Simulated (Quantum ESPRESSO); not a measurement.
# ZnF2 (P4_2/mnm) in Quantum ESPRESSO: equation of state, part 2 of 2

Quantum ESPRESSO 7.5.

## Step 4: Single point, PBE, 11.33 Å³/atom

File pw.in:

```
&CONTROL
  calculation = 'scf'
  prefix = 'pwscf'
  outdir = './tmp'
  pseudo_dir = './pseudo'
  tstress = .true.
  disk_io = 'nowf'
/
&SYSTEM
  ibrav = 0
  nat = 6
  ntyp = 2
  ecutwfc = 55
  ecutrho = 440
  nbnd = 45
  occupations = 'smearing'
  smearing = 'fd'
  degauss = 0.00367493
/
&ELECTRONS
  conv_thr = 1.2d-09
  electron_maxstep = 120
  mixing_beta = 0.5
/
ATOMIC_SPECIES
Zn    65.3800 Zn_pbe_v1.uspp.F.UPF
F     18.9984 f_pbe_v1.4.uspp.F.UPF
CELL_PARAMETERS angstrom
   4.6732232096    0.0000000000    0.0000000000
   0.0000000000    4.6732232096    0.0000000000
   0.0000000000    0.0000000000    3.1127671515
ATOMIC_POSITIONS crystal
Zn     0.5000000000    0.5000000000    0.5000000000
Zn     0.0000000000    0.0000000000    0.0000000000
F      0.8024000000    0.1976000000    0.5000000000
F      0.6976000000    0.6976000000    0.0000000000
F      0.1976000000    0.8024000000    0.5000000000
F      0.3024000000    0.3024000000    0.0000000000
K_POINTS automatic
6 6 9 0 0 0
```

Potentials or basis: SSSP 1.3 efficiency PBE.

Launch:

```sh
$ OMP_NUM_THREADS=1 mpirun -n 2 pw.x -nk 2 -in pw.in > pw.out
```

pw.out:

```text
This program is part of the open-source Quantum ESPRESSO suite
     for quantum simulation of materials; please cite
[... 13 lines left out ...]
     --------------------
     sticks:   dense  smooth     PW     G-vecs:    dense   smooth      PW
     Sum        2733    1361    405                71603    25323    4115

     Using Slab Decomposition

     bravais-lattice index     =            0
     lattice parameter (alat)  =       8.8311  a.u.
     unit-cell volume          =     458.7502 (a.u.)^3
     number of atoms/cell      =            6
     number of atomic types    =            2
     number of electrons       =        68.00
     number of Kohn-Sham states=           45
     kinetic-energy cutoff     =      55.0000  Ry
     charge density cutoff     =     440.0000  Ry
     scf convergence threshold =      1.2E-09
     mixing beta               =       0.5000
     number of iterations used =            8  plain     mixing
     Exchange-correlation=  SLA  PW   PBX  PBC
                           (   1   4   3   4   0   0   0)

     celldm(1)=   8.831112  celldm(2)=   0.000000  celldm(3)=   0.000000
     celldm(4)=   0.000000  celldm(5)=   0.000000  celldm(6)=   0.000000

     crystal axes: (cart. coord. in units of alat)
               a(1) = (   1.000000   0.000000   0.000000 )
               a(2) = (   0.000000   1.000000   0.000000 )
               a(3) = (   0.000000   0.000000   0.666086 )

     reciprocal axes: (cart. coord. in units 2 pi/alat)
               b(1) = (  1.000000  0.000000  0.000000 )
               b(2) = (  0.000000  1.000000  0.000000 )
               b(3) = (  0.000000  0.000000  1.501308 )

     PseudoPot. # 1 for Zn read from file:
     Zn_pbe_v1.uspp.F.UPF
     Pseudo is Ultrasoft, Zval = 20.0
     Generated by new atomic code, or converted to UPF format
     Using radial grid of  943 points,  6 beta functions with:
                l(1) =   0
                l(2) =   0
                l(3) =   1
                l(4) =   1
                l(5) =   2
                l(6) =   2
     Q(r) pseudized with  8 coefficients,  rinner =    1.100   1.100   1.100
                                                       1.100   1.100

     PseudoPot. # 2 for F  read from file:
     f_pbe_v1.4.uspp.F.UPF
     Pseudo is Ultrasoft, Zval =  7.0
     Generated by new atomic code, or converted to UPF format
     Using radial grid of  799 points,  4 beta functions with:
                l(1) =   0
                l(2) =   0
                l(3) =   1
                l(4) =   1
     Q(r) pseudized with  8 coefficients,  rinner =    0.950   0.950   0.950

     atomic species   valence    mass     pseudopotential
     Zn               20.00    65.38000     Zn( 1.00)
     F                 7.00    18.99840     F ( 1.00)

     16 Sym. Ops., with inversion, found ( 8 have fractional translation)

   Cartesian axes

     site n.     atom                  positions (alat units)
         1        Zn     tau(   1) = (   0.5000000   0.5000000   0.3330428  )
         2        Zn     tau(   2) = (   0.0000000   0.0000000   0.0000000  )
         3        F      tau(   3) = (   0.8024000   0.1976000   0.3330428  )
         4        F      tau(   4) = (   0.6976000   0.6976000   0.0000000  )
         5        F      tau(   5) = (   0.1976000   0.8024000   0.3330428  )
         6        F      tau(   6) = (   0.3024000   0.3024000   0.0000000  )

     number of k points=    50  Fermi-Dirac smearing, width (Ry)=  0.0037
                       cart. coord. in units 2pi/alat
        k(    1) = (   0.0000000   0.0000000   0.0000000), wk =   0.0061728
        k(    2) = (   0.0000000   0.0000000   0.1668120), wk =   0.0123457
        k(    3) = (   0.0000000   0.0000000   0.3336241), wk =   0.0123457
        k(    4) = (   0.0000000   0.0000000   0.5004361), wk =   0.0123457
        k(    5) = (   0.0000000   0.0000000   0.6672481), wk =   0.0123457
        k(    6) = (   0.0000000   0.1666667   0.0000000), wk =   0.0246914
[... 42 lines left out ...]
        k(   49) = (  -0.5000000  -0.5000000   0.5004361), wk =   0.0123457
        k(   50) = (  -0.5000000  -0.5000000   0.6672481), wk =   0.0123457

     Dense  grid:    71603 G-vectors     FFT dimensions: (  60,  60,  40)

     Smooth grid:    25323 G-vectors     FFT dimensions: (  48,  48,  30)

     Initial potential from superposition of free atoms

     starting charge      67.9997, renormalised to      68.0000
     Starting wfcs are   42 randomized atomic wfcs +    3 random wfcs

     Self-consistent Calculation

     iteration #  1     ecut=    55.00 Ry     beta= 0.50
     Davidson diagonalization with overlap
     ethr =  1.00E-02,  avg # of iterations =  4.9

     Threshold (ethr) on eigenvalues was too large:
     Diagonalizing with lowered threshold

     Davidson diagonalization with overlap
     ethr =  9.37E-04,  avg # of iterations =  1.1

     total energy              =   -1117.75638004 Ry
     estimated scf accuracy    <       0.63891492 Ry

     iteration #  2     ecut=    55.00 Ry     beta= 0.50
     Davidson diagonalization with overlap
     ethr =  9.40E-04,  avg # of iterations =  2.0
[... 36 lines left out ...]
     total energy              =   -1117.94889522 Ry
     estimated scf accuracy    <       0.00000008 Ry

     iteration #  8     ecut=    55.00 Ry     beta= 0.50
     Davidson diagonalization with overlap
     ethr =  1.14E-10,  avg # of iterations =  2.0

     End of self-consistent calculation

          k = 0.0000 0.0000 0.0000 (  3153 PWs)   bands (ev):

  -116.8797-116.8797 -71.1149 -71.1149 -71.0963 -71.0961 -71.0830 -71.0830
   -16.8695 -16.0621 -16.0621 -16.0123  -1.2478  -0.3561   0.4596   0.4596
     0.4784   1.6380   1.6380   1.8010   2.0013   2.0779   2.1094   2.1094
     2.1531   2.5994   3.0293   3.4737   3.5334   3.5334   3.9001   4.7748
     4.7748   5.1664   8.7570  14.7260  14.8883  14.8883  18.7518  18.7652
    20.1464  20.4220  20.4220  20.7165  23.3204

          k = 0.0000 0.0000 0.1668 (  3158 PWs)   bands (ev):
[... 433 lines left out ...]
  -116.8796-116.8796 -71.1146 -71.1146 -71.0988 -71.0988 -71.0829 -71.0829
   -16.2375 -16.2375 -16.0516 -16.0516  -0.5017  -0.5017   0.2786   0.2786
     0.5874   0.5874   0.9933   0.9933   1.8384   1.8384   2.2331   2.2331
     2.5288   2.5288   3.4938   3.4938   3.5960   3.5960   3.9384   3.9384
     4.3404   4.3404  13.3876  13.3876  16.6232  16.6232  17.6501  17.6501
    18.1032  18.1032  22.3341  22.3341  24.5295

     the Fermi energy is     7.7633 ev

!    total energy              =   -1117.94889524 Ry
     estimated scf accuracy    <          5.5E-10 Ry
     smearing contrib. (-TS)   =      -0.00000000 Ry
     internal energy E=F+TS    =   -1117.94889524 Ry

     The total energy is F=E-TS. E is the sum of the following terms:
     one-electron contribution =    -923.74613540 Ry
     hartree contribution      =     491.86623208 Ry
     xc contribution           =    -122.28849861 Ry
     ewald contribution        =    -563.78049331 Ry

     convergence has been achieved in   8 iterations

     Computing stress (Cartesian axis) and pressure

          total   stress  (Ry/bohr**3)                   (kbar)     P=       89.02
   0.00057794   0.00000000   0.00000000           85.02        0.00        0.00
   0.00000000   0.00057794   0.00000000            0.00       85.02        0.00
   0.00000000   0.00000000   0.00065957            0.00        0.00       97.03

=------------------------------------------------------------------------------=
   JOB DONE.
=------------------------------------------------------------------------------=
```

It took 64 s on 2 MPI ranks of Intel Xeon Platinum 8259CL at 2.50GHz (Skylake/Cascade Lake), shared host; peak memory 0.52 GiB.

What came out:

```yaml
Free_energy: -15210.4696 eV
Pressure: 8.9 GPa
Band_gap_on_the_k_mesh: 3.59 eV, direct
```

Caveat: an odd mesh through Γ misses points on the zone boundary, where band edges often lie.

## Step 5: Single point, PBE, 11.56 Å³/atom

Changes to pw.in since step 4:

```diff
@@ -28,5 +28,5 @@
 CELL_PARAMETERS angstrom
-   4.6732232096    0.0000000000    0.0000000000
-   0.0000000000    4.6732232096    0.0000000000
-   0.0000000000    0.0000000000    3.1127671515
+   4.7048000000    0.0000000000    0.0000000000
+   0.0000000000    4.7048000000    0.0000000000
+   0.0000000000    0.0000000000    3.1338000000
 ATOMIC_POSITIONS crystal
```

Launch:

```sh
$ OMP_NUM_THREADS=1 mpirun -n 2 pw.x -nk 2 -in pw.in > pw.out
```

It took 67 s on 2 MPI ranks of Intel Xeon Platinum 8259CL at 2.50GHz (Skylake/Cascade Lake), shared host; peak memory 0.52 GiB.

Results (log left out):

- Free energy: -15210.5354 eV
- Pressure: 6.1 GPa
- Band gap on the k mesh: 3.55 eV, direct

Caveat: an odd mesh through Γ misses points on the zone boundary, where band edges often lie.

## Step 6: Single point, PBE, 11.79 Å³/atom

Changes to pw.in since step 5:

```diff
@@ -28,5 +28,5 @@
 CELL_PARAMETERS angstrom
-   4.7048000000    0.0000000000    0.0000000000
-   0.0000000000    4.7048000000    0.0000000000
-   0.0000000000    0.0000000000    3.1338000000
+   4.7359585239    0.0000000000    0.0000000000
+   0.0000000000    4.7359585239    0.0000000000
+   0.0000000000    0.0000000000    3.1545542472
 ATOMIC_POSITIONS crystal
```

Potentials or basis: SSSP 1.3 efficiency PBE.

Launch:

```sh
$ OMP_NUM_THREADS=1 mpirun -n 2 pw.x -nk 2 -in pw.in > pw.out
```

It took 63 s on 2 MPI ranks of Intel Xeon Platinum 8259CL at 2.50GHz (Skylake/Cascade Lake), shared host; peak memory 0.52 GiB.

It converged, with:

```yaml
Free_energy: -15210.5787 eV
Pressure: 3.6 GPa
Band_gap_on_the_k_mesh: 3.52 eV, direct
```

Caveat: an odd mesh through Γ misses points on the zone boundary, where band edges often lie.

## Step 7: Single point, PBE, 12.02 Å³/atom

Changes to pw.in since step 6:

```diff
@@ -28,5 +28,5 @@
 CELL_PARAMETERS angstrom
-   4.7359585239    0.0000000000    0.0000000000
-   0.0000000000    4.7359585239    0.0000000000
-   0.0000000000    0.0000000000    3.1545542472
+   4.7667123631    0.0000000000    0.0000000000
+   0.0000000000    4.7667123631    0.0000000000
+   0.0000000000    0.0000000000    3.1750389397
 ATOMIC_POSITIONS crystal
```

Launch:

```sh
$ OMP_NUM_THREADS=1 mpirun -n 2 pw.x -nk 2 -in pw.in > pw.out
```

Wall time 60 s (2 MPI ranks of Intel Xeon Platinum 8259CL at 2.50GHz (Skylake/Cascade Lake), shared host); peak memory 0.54 GiB.

Results (log left out):

```yaml
Free_energy: -15210.6015 eV
Pressure: 1.4 GPa
Band_gap_on_the_k_mesh: 3.48 eV, direct
```

Caveat: an odd mesh through Γ misses points on the zone boundary, where band edges often lie.

## Step 8: Single point, PBE, 12.25 Å³/atom

Changes to pw.in since step 7:

```diff
@@ -28,5 +28,5 @@
 CELL_PARAMETERS angstrom
-   4.7667123631    0.0000000000    0.0000000000
-   0.0000000000    4.7667123631    0.0000000000
-   0.0000000000    0.0000000000    3.1750389397
+   4.7970744069    0.0000000000    0.0000000000
+   0.0000000000    4.7970744069    0.0000000000
+   0.0000000000    0.0000000000    3.1952626629
 ATOMIC_POSITIONS crystal
```

Launch:

```sh
$ OMP_NUM_THREADS=1 mpirun -n 2 pw.x -nk 2 -in pw.in > pw.out
```

Wall time 58 s (2 MPI ranks of Intel Xeon Platinum 8259CL at 2.50GHz (Skylake/Cascade Lake), shared host); peak memory 0.54 GiB.

The run converged. Its results:

```yaml
Free_energy: -15210.6060 eV
Pressure: -0.6 GPa
Band_gap_on_the_k_mesh: 3.45 eV, direct
```

Caveat: an odd mesh through Γ misses points on the zone boundary, where band edges often lie.

## Step 9: Equation of state, PBE

Potentials or basis: SSSP 1.3 efficiency PBE.

No new run: the results of the series are fitted here.

What came out:

- Equilibrium volume: 12.20 Å³/atom
- Bulk modulus at fixed shape and positions: 103 GPa
- Pressure derivative of the bulk modulus: 4.6

Energy against volume, from the lowest point:
| volume (Å³/atom) | energy (meV/atom) |
| --- | --- |
| 10.868 | 57.80 |
| 11.099 | 37.93 |
| 11.330 | 22.74 |
| 11.561 | 11.77 |
| 11.792 | 4.56 |
| 12.024 | 0.75 |
| 12.255 | 0.00 |

Caveat: the cell was scaled at fixed shape and fractional positions, which overstates the stiffness of a crystal with free parameters, most of all of layers and chains.
